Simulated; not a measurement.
TaNbCN, space group R3m, an equation of state with a fit

Program: the DFT code, driven from Python.

Typed at the interpreter:
```pycon
>>> from dataclasses import dataclass
>>> import dft as az
>>> from ase.eos import EquationOfState
>>> from ase.units import GPa
>>> import numpy as np
>>> @dataclass
... class RunConfig:
...     functional: str = "pbesol"
...     occupations: str = "gaussian"
...     sigma: float = 0.1
...     mesh: tuple[int, ...] = (9, 9, 9)
...
>>> opts = RunConfig()
>>> VECTORS = np.array([
...     [1.582452, 0.913629, 5.191777],
...     [-1.582452, 0.913629, 5.191777],
...     [0.0, -1.827258, 5.191777],
... ])
>>> SITES = [
...     ("Ta", [0.255902, 0.255902, 0.255902]),
...     ("Nb", [0.742451, 0.742451, 0.742451]),
...     ("C", [0.997717, 0.997717, 0.997717]),
...     ("N", [0.503931, 0.503931, 0.503931]),
... ]
>>> def build(cell):
...     crystal = az.Crystal(lattice=az.Lattice.of(cell))
...     for symbol, position in SITES:
...         crystal = crystal.atom(symbol, position)
...     return crystal
...
>>> # uniform scaling of the cell
>>> volumes, energies, pressures = [], [], []
>>> for scale in np.linspace(0.9, 1.1, 9):
...     cell = VECTORS * scale ** (1 / 3)
...     base = (
...         build(cell).calculation()
...         .functional(opts.functional)
...         .basis(18 * az.Ha)
...         .occupations(opts.occupations, width=opts.sigma)
...         .kpoints(*opts.mesh)
...         .stress()
...     )
...     report = base.run(threads=1, pin="off").report
...     volumes.append(abs(np.linalg.det(cell)) / len(SITES))
...     energies.append(report["free_energy_ev"] / len(SITES))
...     pressures.append(np.trace(report["stress_gpa"]) / 3)
...     print(f"V = {volumes[-1]:8.4f} A^3/atom  F = {energies[-1]:.5f} eV/atom  P = {pressures[-1]:8.3f} GPa")
...
V =  10.1333 A^3/atom  F = -3732.64786 eV/atom  P =   26.774 GPa
V =  10.4148 A^3/atom  F = -3732.68458 eV/atom  P =   15.293 GPa
V =  10.6962 A^3/atom  F = -3732.70245 eV/atom  P =    5.283 GPa
V =  10.9777 A^3/atom  F = -3732.70389 eV/atom  P =   -3.445 GPa
V =  11.2592 A^3/atom  F = -3732.69100 eV/atom  P =  -11.057 GPa
V =  11.5407 A^3/atom  F = -3732.66561 eV/atom  P =  -17.694 GPa
V =  11.8222 A^3/atom  F = -3732.62932 eV/atom  P =  -23.476 GPa
V =  12.1036 A^3/atom  F = -3732.58356 eV/atom  P =  -28.508 GPa
V =  12.3851 A^3/atom  F = -3732.52954 eV/atom  P =  -32.880 GPa
>>> eos = EquationOfState(volumes, energies, eos="sj")
>>> v0, e0, bulk = eos.fit()
>>> print(f"V0 = {v0:.4f} A^3/atom, E0 = {e0:.5f} eV/atom, B = {bulk / GPa:.1f} GPa")
V0 = 10.8619 A^3/atom, E0 = -3732.70514 eV/atom, B = 332.5 GPa
>>> eos.plot("eos.png")
<Axes: title={'center': 'sj: E: -3732.705 eV, V: 10.862 Å$^3$, B: 332.484 GPa'}, xlabel='volume [Å$^3$]', ylabel='energy [eV]'>
```

A third-order Birch-Murnaghan fit through the 9 points (the script's own form differs a little) has its minimum at 10.86 Å³ an atom, 3.5 % below the typed cell, with a bulk modulus of 332 GPa and dB/dP = 4.3. From that minimum the energy rises by 57.3 meV an atom on the compressed side and 175.6 meV on the expanded side.

Reading the output:
- Total energies depend on the potentials; only differences at equal settings carry meaning.
- Spin is left out of this run.
- Shape and fractional positions are held along the curve, so the bulk modulus is an upper value where they are free to relax.
- For a metal this k-point mesh is coarse: on a finer one energies can move by several to tens of meV an atom and pressures by half a GPa or more, differences at one mesh by less.
- Pressure is positive in compression.
- Spin-orbit coupling, which matters for elements this heavy, is left out.
- At these settings the cell as given stands under about -11 GPa, so it isn't at this functional's equilibrium volume.
- The structure comes from a database of computed cells and needn't be a stable or known phase.
- Timing: 32 s on 1 thread of AMD EPYC 9R45 96-Core Processor (Zen 5), on a shared host, peak memory 0.53 GiB.
